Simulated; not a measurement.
# TiAl3: the effect of target pressure

The system is TiAl3.

```xyz
4
Lattice="-1.9111 1.9111 4.2807 1.9111 -1.9111 4.2807 1.9111 1.9111 -4.2807" Properties=species:S:1:pos:R:3 pbc="T T T"
Ti    0.0000    0.0000    0.0000
Al    1.9111    0.0000    2.1403
Al    0.0000    1.9111    2.1403
Al    0.0000    0.0000    4.2807
```

The cell comes from a database or a generator and needn't be the stable form of this composition.

Alike in all runs:

| Item | Value |
| --- | --- |
| Program | unnamed code |
| Task | relaxation of cell and atoms |
| Functional | PBEsol |
| Potentials or basis | built-in PAW |
| Cutoff | 420 eV (not typed: the program's choice for these potentials) |
| k mesh | 10 × 10 × 10 |
| Occupations | fermi-dirac, width 0.05 eV |
| Spin | no spin polarisation |

Each run relaxes the cell or the atoms first.

| target pressure | relaxed volume (Å³/atom) |
| --- | --- |
| 0 GPa | 15.57 |
| 2 GPa | 15.30 |
| 5 GPa | 14.94 |
| 10 GPa | ? |
| 20 GPa | 13.58 |
| 30 GPa | 12.93 |

Task: What does the run with target pressure 10 GPa give?

Result: Relaxed volume 14.42 Å³/atom.

Worked out: In Murnaghan's law V^(-B') rises as a straight line in P. The other rows fit best with B' = 3.7, V0 = 15.57 Å³/atom and B0 = 112 GPa, which gives 14.42 Å³/atom at 10 GPa, against the run's 14.42.

Caveats: the plane-wave basis is chosen anew once the cell has moved, so the energies of steps on either side of that aren't comparable; the PAW data sets come from PBE, with cores solved anew for the run's functional, which leaves a small shift of forces and pressure; the volume moved by over 15 % (some runs).

Time and hardware: 6 timed runs behind this (PBEsol cell relaxation; inputs of 4 atoms) took 9.9 to 20 s of wall time each (median 14 s), on 2 threads of Arm Neoverse V2. Launch command: `dft run input.yaml --threads 2 --pin off --max-ram 5632MiB --backend cpu --events-out ev --progress --plain --runs-dir out`. The hosts were shared, and the program was a development build.
